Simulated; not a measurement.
Crystal: MgSe.

```
CELL_PARAMETERS angstrom
4.22147 0.00000 0.00000
-2.11073 3.65590 0.00000
0.00000 0.00000 6.81672
ATOMIC_POSITIONS crystal
Se 0.33333 0.66667 0.37669
Se 0.66667 0.33333 0.87669
Mg 0.33333 0.66667 0.99831
Mg 0.66667 0.33333 0.49831
```

The cell comes from a database or a generator and needn't be the stable form of this composition.

Base run:

```yaml
Program: an electronic-structure code
Functional: r2SCAN
Potentials_or_basis: all-electron LAPW, scalar-relativistic
Cutoff: 204 eV (chosen from the basis error)
Basis_error_allowed: 0.002 eV/atom
k_mesh: 7 × 7 × 4
Occupations: fermi-dirac, width 0.05 eV
Spin: no spin polarisation
```

Its results: band gap on the k mesh 3.36 eV, direct; pressure 0.0 GPa; largest force 0.008 eV/Å.

Q: The run is repeated on the same cell with these changes: functional from r2SCAN to PBEsol. What comes out?

A: Band gap on the k mesh 2.52 eV, direct; pressure -0.3 GPa; largest force 0.012 eV/Å.

r2SCAN gives the wider gap, since meta-GGAs in the generalised Kohn-Sham scheme recover part of the derivative discontinuity.

Wall time of the runs with 4 atoms in the input: PBEsol band structure, 18 s; r2SCAN band structure, 20 s. They ran on 2 threads of Arm Neoverse V2. Each time covers all that its run computed. The hosts were shared with other jobs. The program was a development build.
